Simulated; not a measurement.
Wanted: the native input for a run.

* Task: band structure
* Functional: PBEsol
* Potentials or basis: built-in PAW
* Cutoff: 420 eV (not typed: the program's choice for these potentials)
* k mesh: 7 × 7 × 7
* Occupations: fermi-dirac, width 0.05 eV
* Spin: spin-orbit coupling, no magnetisation
* Path: [["G", "L", "B1"], ["B", "Z", "G", "X"], ["Q", "F", "P1", "Z"], ["L", "P"]]
* Points for each segment of the path: 14

In2SbAs:

```xyz
4
Lattice="2.2698 1.3105 7.4014 -2.2698 1.3105 7.4014 0.0000 -2.6210 7.4014" Properties=species:S:1:pos:R:3 pbc="T T T"
Sb    0.0000    0.0000   13.8707
In    0.0000    0.0000   10.9940
In    0.0000    0.0000    0.1090
As    0.0000    0.0000    2.7814
```

The cell comes from a database or a generator and needn't be the stable form of this composition.

These files were run (other wordings do the same):

input.yaml

```yaml
crystal:
  lattice:
    - [2.2698330372, 1.3104887151, 7.4013705548]
    - [-2.2698330372, 1.3104887151, 7.4013705548]
    - [0.0, -2.6209774301, 7.4013705548]
  atoms:
    - { symbol: Sb, position: [0.624691, 0.624691, 0.624691] }
    - { symbol: In, position: [0.495133, 0.495133, 0.495133] }
    - { symbol: In, position: [0.004911, 0.004911, 0.004911] }
    - { symbol: As, position: [0.125265, 0.125265, 0.125265] }
hamiltonian:
  xc: pbesol
  pseudopotentials: { kind: paw_fr }
magnetization:
  noncollinear: true
  spin_orbit: true
kpoints:
  mp_grid: { grid: [7, 7, 7] }
  band_path:
    path:
      - [[0.0, 0.0, 0.0], [0.5, 0.0, 0.0], [0.5, 0.1875668943, -0.1875668943]]
      - [[0.8124331057, 0.5, 0.1875668943], [0.5, 0.5, 0.5], [0.0, 0.0, 0.0], [0.3437834471, 0.0, -0.3437834471]]
      - [[0.6562165529, 0.3437834471, 0.0], [0.5, 0.5, 0.0], [0.6562165529, 0.6562165529, 0.1875668943], [0.5, 0.5, 0.5]]
      - [[0.5, 0.0, 0.0], [0.8124331057, 0.3437834471, 0.3437834471]]
    npoints: 14
scf:
  occupations: { method: fermi_dirac, width: 0.05 }
  n_extra_bands: 10
output:
  forces: true
  stress: true
  eigenvalues: true
  fatbands: false
  write_density: true
  write_potential: true
  elf: true
  volumetric_format: npy
```

Potentials or basis: built-in PAW.

The run is started by

```console
$ dft run input.yaml --threads 2 --pin off --max-ram 5632MiB --backend cpu --events-out ev --progress --plain --runs-dir out
```

It gave:

```
Pressure                : -2.2 GPa
Largest force           : 0.015 eV/Å
Band gap along the path : none (metal or under the smearing width)
```

Caveat: the PAW data sets come from PBE, with cores solved anew for the run's functional, which leaves a small shift of forces and pressure.

Run time: 2.6 min on 2 threads of Arm Neoverse V2, on a shared host, peak memory 1.6 GiB.
